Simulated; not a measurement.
# RbLaS2: energy and pressure over a range of volumes

An exercise on one series of results from a longer session: the logs are not shown, and one member is left open.

Program: an electronic-structure code. Level of theory: DFT LDA, scalar-relativistic. These are calculated values, not measurements.

**Starting point**

Symmetry: R-3m, No. 166, trigonal system. Conventional cell: a = 4.296 Å, b = 4.296 Å, c = 22.930 Å, α = 90.00°, β = 90.00°, γ = 120.00°. Rb (site symmetry -3m) is surrounded by 6 S at 3.37 Å. Around La (site symmetry -3m) lie 6 S at 2.92 Å. Around S (site symmetry 3m) lie 3 La at 2.92 Å and 3 Rb at 3.37 Å.

Structure file:

```xyz
4
Lattice="2.1480 1.2401 7.6433 -2.1480 1.2401 7.6433 0.0000 -2.4803 7.6433" Properties=species:S:1:pos:R:3 pbc="T T T"
Rb    0.0000    0.0000    0.0000
La    0.0000    0.0000   11.4650
S     0.0000    0.0000    5.3587
S     0.0000    0.0000   17.5713
```

Atoms are numbered in the order of the input: Rb1, La2, S3, S4.

Set-up of the first run:

Contents of input.yaml:

```yaml
crystal:
  lattice:
    - [2.1189704534, 1.2233881617, 7.5400290936]
    - [-2.1189704534, 1.2233881617, 7.5400290936]
    - [0.0, -2.4467763234, 7.5400290936]
  atoms:
    - { symbol: Rb, position: [0.0, 0.0, 0.0] }
    - { symbol: La, position: [0.5, 0.5, 0.5] }
    - { symbol: S, position: [0.2337, 0.2337, 0.2337] }
    - { symbol: S, position: [0.7663, 0.7663, 0.7663] }
kpoints:
  mp_grid: { grid: [7, 7, 7] }
  band_path:
    path:
      - [0.0, 0.0, 0.0]
      - [0.5, 0.5, 0.5]
      - [0.8157827626, 0.1842172374, 0.5]
      - [0.5, -0.1842172374, 0.1842172374]
      - [0.5, 0.0, 0.0]
      - [0.0, 0.0, 0.0]
      - [0.3421086187, -0.3421086187, 0.0]
      - [0.6578913813, 0.0, 0.3421086187]
      - [0.5, 0.0, 0.5]
    npoints: 5
scf:
  occupations: { method: fermi_dirac, width: 0.01 }
hamiltonian:
  xc: lda
  pseudopotentials: { kind: all_electron, lapw: { basis_error: 0.0005 } }
output:
  forces: true
  stress: true
  eigenvalues: true
```

Launch:

```sh
$ dft run input.yaml --threads 1 --pin off --max-ram 4096MiB --backend cpu --events-out ev --progress --plain --runs-dir out
```

Among the steps run: Volume × 0.96, LAPW; Volume × 0.96, PAW; Volume × 0.96, crystal datasets; Volume × 0.99, LAPW; Volume × 0.99, PAW; Volume × 0.99, crystal datasets; Volume × 1.02, LAPW; Volume × 1.02, PAW; Volume × 1.02, crystal datasets; Volume × 1.06, LAPW; Volume × 1.06, PAW; Volume × 1.06, crystal datasets.

One table of the session follows, with a row left open; its other results are not shown here.

| method | volume (Å³/atom) | pressure (GPa) | gap on the k mesh (eV) | largest force (eV/Å) |
| --- | --- | --- | --- | --- |
| LAPW | 29.319 | -0.96 | 2.45 | 0.067 |
| LAPW | 30.236 | -2.42 | 2.47 | 0.211 |
| LAPW | 31.152 | -3.65 | 2.49 | 0.342 |
| LAPW | 32.373 | -4.99 | 2.51 | 0.495 |
| PAW | 29.319 | -0.98 | 2.45 | 0.070 |
| PAW | 30.236 | -2.43 | 2.47 | 0.214 |
| PAW | 31.152 | -3.66 | 2.49 | 0.344 |
| PAW | 32.373 | -5.00 | 2.51 | 0.498 |
| crystal datasets | 29.319 | -0.96 | 2.44 | 0.067 |
| crystal datasets | 30.236 | -2.42 | 2.47 | 0.211 |
| crystal datasets | 31.152 | ? | ? | ? |
| crystal datasets | 32.373 | -4.99 | 2.51 | 0.495 |

**Question.** Estimate the row for crystal datasets, 31.152.

The run gave: pressure (GPa): -3.65; gap on the k mesh (eV): 2.49; largest force (eV/Å): 0.341.

Limits of these values: Warnings in the runs' records: gradients without spin orbit, crystal datasets made.

Run times: 12 timed runs behind this (inputs of 4 atoms) needed 10 to 69 s of wall time each (median 26 s), on one thread of Arm Neoverse V1. The hosts were shared with other jobs. The program was a development build.
